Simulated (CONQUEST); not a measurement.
Ta2C:

```
CELL_PARAMETERS angstrom
3.10590 0.00000 0.00000
0.00000 4.94640 0.00000
0.00000 0.00000 5.37958
ATOMIC_POSITIONS crystal
Ta 0.00000 0.74799 0.33333
Ta 0.50000 0.74799 0.83333
Ta 0.00000 0.25201 0.66667
Ta 0.50000 0.25201 0.16667
C 0.00000 0.00000 0.00000
C 0.50000 0.00000 0.50000
```

```yaml
Program: CONQUEST 1.3
Task: single point
Functional: PBEsol
Potentials_or_basis: PseudoDojo NC PBEsol, DZP, grid cutoff 120 Ha
k_mesh: 9 × 6 × 5
Occupations: fermi-dirac, width 0.05 eV
Spin: no spin polarisation
```

On this cell: pressure -0.7 GPa; largest force 0.384 eV/Å; band gap on the k mesh none (metal or under the smearing width).

The same run follows on a disturbed copy (atoms moved at random, drawn with an rms of 0.05 Å):

```
Ta C
1.0
     3.10590    0.00000    0.00000
     0.00000    4.94640    0.00000
     0.00000    0.00000    5.37958
Ta C
4 2
Direct
  0.00210 0.75177 0.33933
  0.50210 0.75177 0.83933
  0.00128 0.25917 0.66493
  0.50128 0.25917 0.16493
  0.49405 0.00600 0.50550
  0.99405 0.00600 0.00550
```

Problem. What changes?

Solution. The energy (extrapolated to zero smearing) moves by +2.8 meV/atom; pressure -1.2 GPa; largest force 0.578 eV/Å; band gap on the k mesh none (metal or under the smearing width).

Forces in eV/Å, atoms in the order of the input:
```
Ta  -0.240 -0.098 -0.044
Ta  -0.240 -0.098 -0.044
Ta  -0.232  0.155  0.383
Ta  -0.232  0.155  0.383
C    0.462 -0.058 -0.342
C    0.462 -0.058 -0.342
```

Stress tensor (GPa, compression positive):
```
-0.24  0.01 -0.03
 0.01 -2.48  1.34
-0.03  1.34 -0.75
```

Caveats: the box holds several primitive cells, so bands are folded and the points are those of the box's own zone; the basis of atomic orbitals isn't converged, which shifts pressures, moduli and gaps.

Of two timed runs behind this (PBEsol single point), the shorter took 4.6 min of wall time and the longer 5.3 min, on one thread of Intel Xeon Platinum 8259CL (Skylake/Cascade Lake). Launch command: `OMP_NUM_THREADS=1 Conquest`. The hosts were shared with other jobs, which can slow a run.
